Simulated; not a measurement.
Input for the program (plane-wave DFT, PAW):

```yaml
crystal:
  lattice:
    - [2.9192907432, 0.0, 0.0]
    - [0.0, 2.9192907432, 0.0]
    - [0.0, 0.0, 3.9404187542]
  atoms:
    - { symbol: Nb, position: [0.5, 0.5, 0.5] }
    - { symbol: Ir, position: [0.0, 0.0, 0.0] }
basis:
  ecutwfc: 500
kpoints:
  mp_grid: { grid: [14, 14, 12] }
hamiltonian:
  xc: r2scan
scf:
  occupations: { method: gaussian, width: 0.1 }
output:
  forces: true
  stress: true
  eigenvalues: true
relax:
  adjacent_minimum: "off"
  f_tol: 0.01
  max_steps: 30
  cell: { stress_tol: 0.1, fix: [volume] }
```

Run as
```bash
dft run input.yaml --threads 1 --pin off --max-ram 2560MiB --backend cpu --events-out ev --progress --plain --runs-dir out
```

Computed with an electronic-structure code, DFT r2SCAN, scalar-relativistic, plane waves, PAW.

Part of what the program printed, abridged (final results; tables in files aren't shown):

```
SCF 4 converged in 4 iterations: F = -16513.444090 eV  dr2 = 5.95e-12
SCF converged after 4 iterations
Free energy (F): -16513.444090 eV
Harris-Foulkes:  -16513.444090 eV  (|F-HF|=0.00e0)
Internal energy: -16513.435879 eV  (E = F + TS)
E sigma→0 (E₀):  -16513.439985 eV
Entropy (-TS):   -0.008211 eV (-4.105 meV/atom)
Fermi energy:    20.055435 eV
--- Per-component energies (eV) ---
  E_band       = -236.870623
  E_kinetic    = 1012.396810
  E_local      = -1972.048303  (includes V_loc(G=0)·N_el)
  E_nonlocal   = 191.925730
  E_hartree    = 705.517007
  E_xc         = -424.105604
  E_vxc        = -568.860569  (∫ρ·V_xc dr)
  E_paw        = -12339.150754  (= ΣΔE_a)
  E_vpaw       = -346.937485  (= ΣTr[D̂ρ^β])
  E_aug_tail   = -0.000012  (compensation charges beyond the density's cutoff)
  E_vtau       = 35.619153  (kinetic-family band-sum trace: ∫τ·v_τ [+ j·A + Jᵃ·Aᵃ] dr)
  E_ewald      = -3687.461430
  E_core_change = -0.509324  (= ΣΔE_core)
  E_smearing   = -0.008211  (= −TS)
--- Forces (eV/Å), atoms counted from 1 ---
  atom   1  Nb     0.00000000     0.00000000     0.00000000
  atom   2  Ir     0.00000000     0.00000000     0.00000000
--- Stress (GPa, compression-positive) ---
      -14.009640       0.000000       0.000000
        0.000000     -14.009640       0.000000
        0.000000       0.000000     -14.011513
  P = ⅓ Tr σ = -14.0103 GPa (-140.103 kbar)
--- Band table (eV; the first three rows and the last of 252) ---
  k-point 0: bands = ["-73.9021", "-36.8504", "-30.1645", "-30.0427", "-30.0427", "-12.1898", "-11.7233", "-11.7233", "11.5120", "14.3795", "14.8062", "17.8313", "17.8313", "19.1797", "19.6235", "21.5636", "23.7105", "24.2645", "24.2645"]
  k-point 1: bands = ["-73.9021", "-36.8507", "-30.1639", "-30.0427", "-30.0427", "-12.1953", "-11.7237", "-11.7237", "11.6111", "14.4366", "14.8470", "17.8720", "17.8720", "19.0895", "19.6366", "21.4204", "23.4323", "24.0699", "24.0699"]
  k-point 2: bands = ["-73.9021", "-36.8515", "-30.1622", "-30.0425", "-30.0425", "-12.2102", "-11.7247", "-11.7247", "11.9000", "14.5992", "14.9658", "17.9901", "17.9901", "18.8396", "19.6729", "20.9623", "22.7999", "23.5785", "23.5785"]
  k-point 251: bands = ["-73.8841", "-36.6714", "-30.2306", "-30.2306", "-30.1252", "-12.4350", "-12.4350", "-12.0676", "15.5097", "16.5943", "16.5943", "16.6514", "17.9613", "17.9613", "18.7855", "21.3661", "22.6407", "25.5593", "26.4746"]
--- Relaxed structure (3 steps of the walk, 2 accepted, 1 SCFs on fresh bases) ---
  F+E_penalty+E_count = -16513.44409009 eV   max|allowed force component| = 1.775e-30 eV/Å   (the final SCF, on the basis selected at the relaxed cell)
  cell:  # Å, volume = 33.5813 Å³
    - [2.92112092, 0.0, 0.0]
    - [0.0, 2.92112092, 0.0]
    - [0.0, 0.0, 3.93548269]
  atoms:
    - { symbol: Nb, position: [0.5, 0.5, 0.5] }
    - { symbol: Ir, position: [0.0, 0.0, 0.0] }
```

The relaxation met its thresholds.

Time: 77 s on 1 thread of Arm Neoverse V1, with other jobs on the host, peak memory 0.55 GiB.

Spin–orbit coupling is left out, which can shift energies with elements as heavy as these.